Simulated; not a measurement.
# Bands of TeRh

```yaml
crystal:
  lattice:
    - [4.02706, 0.00000, 0.00000]
    - [-2.01353, 3.48754, 0.00000]
    - [0.00000, 0.00000, 5.69372]
  atoms:
    - { symbol: Te, position: [0.33333, 0.66667, 0.25000] }
    - { symbol: Te, position: [0.66667, 0.33333, 0.75000] }
    - { symbol: Rh, position: [0.00000, 0.00000, 0.00000] }
    - { symbol: Rh, position: [0.00000, 0.00000, 0.50000] }
```

Atoms are numbered in the order listed.

Conventional cell: a = 4.027 Å, b = 4.027 Å, c = 5.694 Å, α = 90.00°, β = 90.00°, γ = 120.00°. Te (atom 1) has 6 Rh at 2.73 Å as nearest neighbours. Around Rh (atom 3) lie 6 Te at 2.73 Å and 2 Rh at 2.85 Å.

Structure from Materials Project entry mp-1628 (possibly hypothetical), not relaxed further.

No spin–orbit coupling, which matters for the heavy atoms here.

The calculation used an electronic-structure code, DFT, r2SCAN, all-electron LAPW, scalar-relativistic.

The runs use a Γ-centred 10×10×6 k mesh, Fermi–Dirac smearing of 0.03 eV, basis error target 1 meV/atom, no spin polarisation.

Points in fractions of the reciprocal vectors of this cell: Γ (0, 0, 0), M (0.5, 0, 0), K (0.333, 0.333, 0), A (0, 0, 0.5), L (0.5, 0, 0.5), H (0.333, 0.333, 0.5). The path joins them by straight lines in the order Γ–M–K–Γ–A–L–H–A–L; legs that retrace an earlier one aren't tabulated. Energies are in eV from the Fermi level.

Task: List the levels at Γ between -14 and 7.5 eV.

Result: -11.79, -7.20, -5.62 (×2), -4.21, -3.27 (×2), -2.68 (×2), -1.36 (×2), -1.10 (×2), 0.36, 0.85, 2.95, 3.09 (×2), 5.07, 5.84 (×2).

Task: List the levels at M between -14 and 7.5 eV.

Result: -12.61, -12.54, -7.16, -5.38, -5.07, -4.44, -4.24, -4.15, -3.59, -2.32, -2.31, -2.02, -1.67, -1.35, -1.35, -0.25, 2.00, 3.30, 4.59, 5.12, 5.57, 6.15.

Task: List the levels at L between -14 and 7.5 eV.

Result: -12.52 (×2), -6.79 (×2), -4.70 (×2), -4.08 (×2), -2.59 (×2), -2.06 (×2), -1.90 (×2), 0.29 (×2), 1.56 (×2), 3.94 (×2), 7.32 (×2).

Task: What is the band gap?

Result: none: bands cross the Fermi level, a metal.

Run time: the run behind this (4 atoms in its input) took 89 s of wall time on one thread of Intel Xeon Platinum 8488C (Sapphire Rapids). The command was `dft run input.yaml --threads 1 --pin off --max-ram 4096MiB --backend cpu --events-out ev --progress --plain --runs-dir out`. The host was shared, and the program was a development build.
